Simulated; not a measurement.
# GaF3: the cost of one run

All numbers below are computed with an electronic-structure code (DFT PBE, plane waves, PAW, spin-orbit coupling, non-collinear spin).

## 1. Starting point

The cell holds 8 atoms (F6Ga2): a = 5.082 Å, b = 5.082 Å, c = 5.281 Å, α = 61.24°, β = 118.76°, γ = 120.00°.

Structure file:

```cif
data_structure
_symmetry_space_group_name_H-M 'P 1'
_symmetry_Int_Tables_number 1
_cell_length_a 5.0821
_cell_length_b 5.0821
_cell_length_c 5.2807
_cell_angle_alpha 61.237
_cell_angle_beta 118.763
_cell_angle_gamma 120.000
_cell_volume 98.20
loop_
_atom_site_label
_atom_site_type_symbol
_atom_site_fract_x
_atom_site_fract_y
_atom_site_fract_z
_atom_site_occupancy
Ga1 Ga 0.00000 0.00000 0.00000 1
Ga2 Ga 0.50000 0.50000 0.50000 1
F1 F 0.14240 0.64250 0.24990 1
F2 F 0.35750 0.25000 0.24990 1
F3 F 0.75000 0.85760 0.24990 1
F4 F 0.85760 0.35750 0.75010 1
F5 F 0.64250 0.75000 0.75010 1
F6 F 0.25000 0.14240 0.75010 1
```

## 2. Molecular dynamics

Contents of input.yaml:

```yaml
crystal:
  lattice:
    - [5.0820782, 0.0, 0.0]
    - [-2.5410391, 4.40120883, -1.7e-07]
    - [-2.5410391, 1.46706978, 4.39054194]
  atoms:
    - { symbol: Ga, position: [0.0, 0.0, 0.0] }
    - { symbol: Ga, position: [0.5, 0.5, 0.5] }
    - { symbol: F, position: [0.1424, 0.6425, 0.2499] }
    - { symbol: F, position: [0.3575, 0.25, 0.2499] }
    - { symbol: F, position: [0.75, 0.8576, 0.2499] }
    - { symbol: F, position: [0.8576, 0.3575, 0.7501] }
    - { symbol: F, position: [0.6425, 0.75, 0.7501] }
    - { symbol: F, position: [0.25, 0.1424, 0.7501] }
kpoints:
  mp_grid: { grid: [2, 2, 2] }
magnetization:
  noncollinear: true
  spin_orbit: true
scf:
  occupations: { method: gaussian, width: 0.1 }
  lower_state_search: "off"
hamiltonian:
  pseudopotentials: { kind: paw_fr }
  xc: pbe
basis:
  ecutwfc: 420
md:
  timestep: 3.0
  n_steps: 40
  ensemble: nvt_langevin
  temperature: 600.0
  initial_velocities: maxwell_boltzmann
  seed: 147787
```

On the command line:

```sh
$ dft run input.yaml --threads 2 --pin off --max-ram 2560MiB --backend cpu --events-out ev --progress --plain --runs-dir out
```

Q: Estimate wall time and peak memory on 2 threads of Arm Neoverse N1, shared host.

About 5.3 min, with a peak of 0.71 GiB.
